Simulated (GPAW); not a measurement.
# TiSi (Amm2) in GPAW: a series of runs, part 2 of 2

GPAW 26.7.0. The steps go on from the part before.

## (4) Relaxation of cell and atoms, PBEsol, target pressure 2 GPa, at which the enthalpy is minimised

run.py reads:

```python
from ase import Atoms
from ase.filters import FrechetCellFilter
from ase.io import write
from ase.optimize import BFGS
from ase.units import GPa
from gpaw import GPAW, PW, setup_paths

setup_paths.insert(0, '.')

atoms = Atoms(['Ti', 'Si'],
              cell=[[3.798949, 0.0, 0.0],
                    [0.0, 1.806697, 2.139481],
                    [0.0, -1.806697, 2.139481]],
              scaled_positions=[[0.0, 0.044836, 0.044836],
                                [0.5, 0.556664, 0.556664]],
              pbc=True)

calc = GPAW(mode=PW(600),
            xc='PBEsol',
            kpts={'size': (6, 8, 8), 'gamma': True},
            occupations={'name': 'fermi-dirac', 'width': 0.05},
            nbands=18,
            convergence={'density': 1e-05, 'forces': 0.0001},
            maxiter=150,
            txt='gpaw.txt')
atoms.calc = calc
opt = BFGS(FrechetCellFilter(atoms, scalar_pressure=2 * GPa), trajectory='relax.traj', logfile='-')
done = opt.run(fmax=0.02, steps=60)
calc.write('gs.gpw')
write('result.traj', atoms)
print('Converged:', done)
print('Cell:', atoms.cell.cellpar().round(4))
print('Volume:', round(atoms.get_volume(), 4))
print(atoms.get_scaled_positions().round(5))
```

Potentials or basis: PAW data sets generated in the run's folder for this functional, pw.

Command:

```bash
$ gpaw-setup -f PBEsol Si Ti
$ OMP_NUM_THREADS=1 python run.py
```

gpaw.txt:

```text
__  _  _
 | _ |_)|_||  |
 |__||  | ||/\| - 26.7.0

Input parameters:
  mode=PW(ecut=600.0),
  convergence={'density': 1e-05, 'forces': 0.0001},
  kpts=MonkhorstPack(size=(6, 8, 8), gamma=True),
  maxiter=150,
  nbands=18,
  occupations=Occupations(name='fermi-dirac', width=0.05),
  xc=XC(name='PBEsol')

Diagonalizing LCAO Hamiltonian
Converting LCAO to pw mode

           Si

       Ti

Atoms  # Å, Bohr magnetons
|   | symbol |        x |         y |        z |    initial magnetic moments |
|---|--------|----------|-----------|----------|-----------------------------|
| 0 |     Ti | 0.000000 | -0.000000 | 0.191852 | ( 0.0000,  0.0000,  0.0000) |
| 1 |     Si | 1.899474 |  0.000000 | 2.381944 | ( 0.0000,  0.0000,  0.0000) |
[... 205 lines left out ...]
No gap
No difference between direct/indirect transitions

Stress tensor  # eV/Ang^3
|        x |        y |        z |
|----------|----------|----------|
| 0.020537 | 0.000000 | 0.000000 |
| 0.000000 | 0.017979 | 0.000000 |
| 0.000000 | 0.000000 | 0.038112 |

Forces  # eV/Ang
|       x |       y |        z |
|---------|---------|----------|
| 0.00000 | 0.00000 |  0.03291 |  # Ti   0
| 0.00000 | 0.00000 | -0.03288 |  # Si   1

Interpolating wave functions to new cell

           Si
[... 212 lines left out ...]
No gap
No difference between direct/indirect transitions

Stress tensor  # eV/Ang^3
|        x |        y |        z |
|----------|----------|----------|
| 0.009604 | 0.000000 | 0.000000 |
| 0.000000 | 0.007963 | 0.000000 |
| 0.000000 | 0.000000 | 0.029981 |

Forces  # eV/Ang
|       x |       y |        z |
|---------|---------|----------|
| 0.00000 | 0.00000 |  0.03468 |  # Ti   0
| 0.00000 | 0.00000 | -0.03467 |  # Si   1

Interpolating wave functions to new cell

[... 222 lines left out ...]
|  0.000000 |  0.000000 | 0.002298 |

Forces  # eV/Ang
|       x |        y |        z |
|---------|----------|----------|
| 0.00000 | -0.00000 |  0.04231 |  # Ti   0
| 0.00000 |  0.00000 | -0.04231 |  # Si   1
[... 215 lines left out ...]
No gap
No difference between direct/indirect transitions

Stress tensor  # eV/Ang^3
|         x |         y |        z |
|-----------|-----------|----------|
| -0.026611 |  0.000000 | 0.000000 |
|  0.000000 | -0.025254 | 0.000000 |
|  0.000000 |  0.000000 | 0.000632 |

Forces  # eV/Ang
|       x |        y |        z |
|---------|----------|----------|
| 0.00000 |  0.00000 |  0.04369 |  # Ti   0
| 0.00000 | -0.00000 | -0.04368 |  # Si   1
[... 7 lines left out ...]
Atoms  # Å, Bohr magnetons
|   | symbol |        x |        y |        z |    initial magnetic moments |
|---|--------|----------|----------|----------|-----------------------------|
| 0 |     Ti | 0.000000 | 0.000000 | 0.193694 | ( 0.0000,  0.0000,  0.0000) |
| 1 |     Si | 1.902095 | 0.000000 | 2.232356 | ( 0.0000,  0.0000,  0.0000) |

Unit cell  # Å
| periodic |         x |         y |        z |  lengths |    angles |
|----------|-----------|-----------|----------|----------|-----------|
|      yes |  3.804190 |  0.000000 | 0.000000 | 3.804190 | 83.757481 |
|      yes |  0.000000 |  1.808097 | 2.016662 | 2.708531 | 90.000000 |
|      yes | -0.000000 | -1.808097 | 2.016662 | 2.708531 | 90.000000 |

Number of symmetries: 4
Symmetry operations  # r_c * U_cc + t_c -> r_c
|   | kind |            matrix            |
|---|------|------------------------------|
| 0 |  E   |  1, 0, 0,  0, 1, 0,  0, 0, 1 |
| 1 |  σ   |  1, 0, 0,  0, 0, 1,  0, 1, 0 |
| 2 |  σ   | -1, 0, 0,  0, 1, 0,  0, 0, 1 |
| 3 |  C2  | -1, 0, 0,  0, 0, 1,  0, 1, 0 |
[... 210 lines left out ...]
Atoms  # Å, Bohr magnetons
|   | symbol |        x |        y |        z |    initial magnetic moments |
|---|--------|----------|----------|----------|-----------------------------|
| 0 |     Ti | 0.000000 | 0.000000 | 0.194423 | ( 0.0000,  0.0000,  0.0000) |
| 1 |     Si | 1.904565 | 0.000000 | 2.233862 | ( 0.0000,  0.0000,  0.0000) |

Unit cell  # Å
| periodic |         x |         y |        z |  lengths |    angles |
|----------|-----------|-----------|----------|----------|-----------|
|      yes |  3.809130 |  0.000000 | 0.000000 | 3.809130 | 83.778254 |
|      yes |  0.000000 |  1.810424 | 2.018521 | 2.711469 | 90.000000 |
|      yes | -0.000000 | -1.810424 | 2.018521 | 2.711469 | 90.000000 |

Number of symmetries: 4
Symmetry operations  # r_c * U_cc + t_c -> r_c
|   | kind |            matrix            |
|---|------|------------------------------|
| 0 |  E   |  1, 0, 0,  0, 1, 0,  0, 0, 1 |
| 1 |  σ   |  1, 0, 0,  0, 0, 1,  0, 1, 0 |
| 2 |  σ   | -1, 0, 0,  0, 1, 0,  0, 0, 1 |
| 3 |  C2  | -1, 0, 0,  0, 0, 1,  0, 1, 0 |
[... 669 lines left out ...]
Atoms  # Å, Bohr magnetons
|   | symbol |        x |        y |        z |    initial magnetic moments |
|---|--------|----------|----------|----------|-----------------------------|
| 0 |     Ti | 0.000000 | 0.000000 | 0.201916 | ( 0.0000,  0.0000,  0.0000) |
| 1 |     Si | 1.904628 | 0.000000 | 2.226882 | ( 0.0000,  0.0000,  0.0000) |

Unit cell  # Å
| periodic |        x |         y |         z |  lengths |    angles |
|----------|----------|-----------|-----------|----------|-----------|
|      yes | 3.809256 |  0.000000 | -0.000000 | 3.809256 | 83.870649 |
|      yes | 0.000000 |  1.813740 |  2.018940 | 2.713996 | 90.000000 |
|      yes | 0.000000 | -1.813740 |  2.018940 | 2.713996 | 90.000000 |

Number of symmetries: 4
Symmetry operations  # r_c * U_cc + t_c -> r_c
|   | kind |            matrix            |
|---|------|------------------------------|
| 0 |  E   |  1, 0, 0,  0, 1, 0,  0, 0, 1 |
| 1 |  σ   |  1, 0, 0,  0, 0, 1,  0, 1, 0 |
| 2 |  σ   | -1, 0, 0,  0, 1, 0,  0, 0, 1 |
| 3 |  C2  | -1, 0, 0,  0, 0, 1,  0, 1, 0 |
[... 429 lines left out ...]
Forces  # eV/Ang
|       x |        y |        z |
|---------|----------|----------|
| 0.00000 |  0.00000 |  0.00048 |  # Ti   0
| 0.00000 | -0.00000 | -0.00044 |  # Si   1

# Writing to gs.gpw (mode='')
```

Results:

```yaml
Free_energy: -14.1425 eV
Relaxed_volume: 13.94 Å³/atom
Relaxed_cell: a = 3.806 Å, b = 2.714 Å, c = 2.714 Å, α = 83.84°, β = 90.00°, γ = 90.00°
Space_group_after_relaxing_to_0.05_Å: Cmmm (No. 65)
Energy_change_on_relaxing_the_enthalpy_is_what_falls: -11.1 meV/atom
Ionic_steps: 10
Pressure_after_relaxing: 1.9 GPa
Band_gap_on_the_k_mesh: none (metal or under the smearing width)
```

The path:
```csv
step,energy change (eV),largest force (eV/Å),pressure (GPa),volume (Å³)
1,0.0000,0.0329,-4.09,29.37
2,-0.0070,0.0347,-2.54,29.02
3,-0.0084,0.0423,2.66,27.95
4,-0.0096,0.0437,2.74,27.92
5,-0.0193,0.0392,2.62,27.74
6,-0.0211,0.0365,2.05,27.84
7,-0.0215,0.0341,1.95,27.86
8,-0.0221,0.0236,1.76,27.89
9,-0.0224,0.0105,1.72,27.90
10,-0.0221,0.0005,1.85,27.88
```

Final structure:
```yaml
crystal:
  lattice:
    - [3.80558, 0.00000, 0.00000]
    - [0.00000, 1.81354, 2.01972]
    - [0.00000, -1.81354, 2.01972]
  atoms:
    - { symbol: Ti, position: [0.00000, 0.05072, 0.05072] }
    - { symbol: Si, position: [0.50000, 0.55078, 0.55078] }
```

Caveat: the real-space grid changes only in steps as the cell moves.

## (5) Relaxation of cell and atoms, PBEsol, target pressure 5 GPa, at which the enthalpy is minimised

run.py: that of step 4 with these lines changed.

```diff
@@ -26,3 +26,3 @@
 atoms.calc = calc
-opt = BFGS(FrechetCellFilter(atoms, scalar_pressure=2 * GPa), trajectory='relax.traj', logfile='-')
+opt = BFGS(FrechetCellFilter(atoms, scalar_pressure=5 * GPa), trajectory='relax.traj', logfile='-')
 done = opt.run(fmax=0.02, steps=60)
```

Command:

```bash
$ gpaw-setup -f PBEsol Si Ti
$ OMP_NUM_THREADS=1 python run.py
```

It converged, with:

- Free energy: -14.1287 eV
- Relaxed volume: 13.66 Å³/atom
- Relaxed cell: a = 3.798 Å, b = 2.689 Å, c = 2.689 Å, α = 84.07°, β = 90.00°, γ = 90.00°
- Space group after relaxing (to 0.05 Å): Cmmm (No. 65)
- Energy change on relaxing (the enthalpy is what falls): -4.3 meV/atom
- Ionic steps: 9
- Pressure after relaxing: 4.9 GPa
- Band gap on the k mesh: none (metal or under the smearing width)

Forces in eV/Å, atoms in the order of the input:
```
Ti   0.000  0.000  0.002
Si   0.000  0.000 -0.002
```

Stress tensor (GPa, compression positive):
```
4.85 0.00 0.00
0.00 4.89 0.00
0.00 0.00 5.04
```

Step by step:
```csv
step,energy change (eV),largest force (eV/Å),pressure (GPa),volume (Å³)
1,0.0000,0.0329,-4.09,29.37
2,-0.0087,0.0355,-1.72,28.85
3,0.0072,0.0500,5.76,27.42
4,0.0049,0.0511,5.66,27.42
5,-0.0061,0.0428,5.37,27.27
6,-0.0080,0.0373,5.00,27.31
7,-0.0081,0.0347,4.97,27.32
8,-0.0087,0.0127,4.88,27.33
9,-0.0087,0.0023,4.92,27.32
```

Final structure:
```
CELL_PARAMETERS angstrom
3.79798 0.00000 0.00000
0.00000 1.80073 1.99757
0.00000 -1.80073 1.99757
ATOMIC_POSITIONS crystal
Ti 0.00000 0.05061 0.05061
Si 0.50000 0.55089 0.55089
```

Levels at points of the mesh, in eV from the Fermi level:
| k point | band 5 | band 6 | band 7 | band 8 | band 9 | band 10 | band 11 | band 12 |
| --- | --- | --- | --- | --- | --- | --- | --- | --- |
| (0.00, 0.00, 0.00) | -12.31 | -2.79 | -2.12 | -1.46 | 1.89 | 2.39 | 3.37 | 5.83 |
| (0.00, 0.50, 0.00) | -7.81 | -6.81 | -3.32 | -0.88 | 1.60 | 2.60 | 4.63 | 4.66 |
| (0.00, 0.50, 0.50) | -5.82 | -3.68 | -2.03 | -1.43 | -1.13 | -0.66 | 2.89 | 3.26 |
| (0.50, 0.00, 0.00) | -10.95 | -6.86 | -1.16 | 0.26 | 0.94 | 1.67 | 3.43 | 6.82 |
| (0.50, 0.50, 0.00) | -8.29 | -5.30 | -2.69 | -1.85 | 1.24 | 1.76 | 2.15 | 3.32 |
| (0.50, 0.50, 0.50) | -5.04 | -4.19 | -3.90 | -2.62 | 2.19 | 2.23 | 3.14 | 4.19 |

Caveat: the real-space grid changes only in steps as the cell moves.

## (6) Relaxation of cell and atoms, PBEsol, target pressure 10 GPa, at which the enthalpy is minimised

run.py: that of step 5 with these lines changed.

```diff
@@ -26,3 +26,3 @@
 atoms.calc = calc
-opt = BFGS(FrechetCellFilter(atoms, scalar_pressure=5 * GPa), trajectory='relax.traj', logfile='-')
+opt = BFGS(FrechetCellFilter(atoms, scalar_pressure=10 * GPa), trajectory='relax.traj', logfile='-')
 done = opt.run(fmax=0.02, steps=60)
```

Potentials or basis: PAW data sets generated in the run's folder for this functional, pw.

Command:

```bash
$ gpaw-setup -f PBEsol Si Ti
$ OMP_NUM_THREADS=1 python run.py
```

The run converged. Its results:

| Item | Value |
| --- | --- |
| Free energy | -14.0877 eV |
| Relaxed volume | 13.25 Å³/atom |
| Relaxed cell | a = 3.776 Å, b = 2.656 Å, c = 2.656 Å, α = 84.19°, β = 90.00°, γ = 90.00° |
| Space group after relaxing (to 0.05 Å) | Cmmm (No. 65) |
| Energy change on relaxing (the enthalpy is what falls) | +16.0 meV/atom |
| Ionic steps | 11 |
| Pressure after relaxing | 10.2 GPa |
| Band gap on the k mesh | none (metal or under the smearing width) |

Forces on the atoms (eV/Å):
```
Ti   0.000  0.000  0.003
Si   0.000  0.000 -0.003
```

The path:
```tsv
step	energy change (eV)	largest force (eV/Å)	pressure (GPa)	volume (Å³)
1	0.0000	0.0329	-4.09	29.37
2	-0.0096	0.0368	-0.32	28.57
3	0.0532	0.0661	11.27	26.60
4	0.0444	0.0648	10.58	26.67
5	0.0196	0.0540	8.80	26.78
6	0.0246	0.0380	9.32	26.63
7	0.0295	0.0350	9.85	26.55
8	0.0313	0.0328	10.07	26.52
9	0.0322	0.0281	10.17	26.50
10	0.0329	0.0133	10.26	26.49
11	0.0319	0.0027	10.16	26.51
```

Final structure:
```cif
data_structure
_symmetry_space_group_name_H-M 'P 1'
_symmetry_Int_Tables_number 1
_cell_length_a 3.7755
_cell_length_b 2.6565
_cell_length_c 2.6565
_cell_angle_alpha 84.188
_cell_angle_beta 90.000
_cell_angle_gamma 90.000
_cell_volume 26.51
loop_
_atom_site_label
_atom_site_type_symbol
_atom_site_fract_x
_atom_site_fract_y
_atom_site_fract_z
_atom_site_occupancy
Ti1 Ti 0.00000 0.05061 0.05061 1
Si1 Si 0.50000 0.55089 0.55089 1
```

Levels at points of the mesh, in eV from the Fermi level:
```csv
k point,band 6,band 7,band 8,band 9,band 10,band 11
"(0.00, 0.00, 0.00)",-2.90,-2.19,-1.53,1.97,2.48,3.53
"(0.00, 0.50, 0.00)",-6.97,-3.46,-0.92,1.67,2.71,4.71
"(0.00, 0.50, 0.50)",-3.72,-2.05,-1.50,-1.22,-0.72,3.08
"(0.50, 0.00, 0.00)",-6.96,-1.23,0.20,1.02,1.75,3.59
"(0.50, 0.50, 0.00)",-5.43,-2.67,-1.88,1.24,1.82,2.26
"(0.50, 0.50, 0.50)",-4.33,-4.01,-2.46,2.15,2.30,3.28
```

Caveat: the real-space grid changes only in steps as the cell moves.

## (7) Summary

```tsv
cell	target pressure	gap on the mesh (eV)	pressure (GPa)
relaxed	-	none	-0.1
relaxed to 2 GPa	2 GPa	none	1.9
relaxed to 5 GPa	5 GPa	none	4.9
relaxed to 10 GPa	10 GPa	none	10.2
```

Alike in all rows: task relaxation of cell and atoms; level PBEsol; potentials or basis PAW data sets generated in the run's folder for this functional, pw; no spin polarisation; k mesh 6 × 8 × 8; cutoff (eV) 600; smearing fermi-dirac 0.05 eV.

Caveats: the real-space grid changes only in steps as the cell moves.

Total energies depend on the potentials used, so only differences within one code and one set of settings carry meaning.
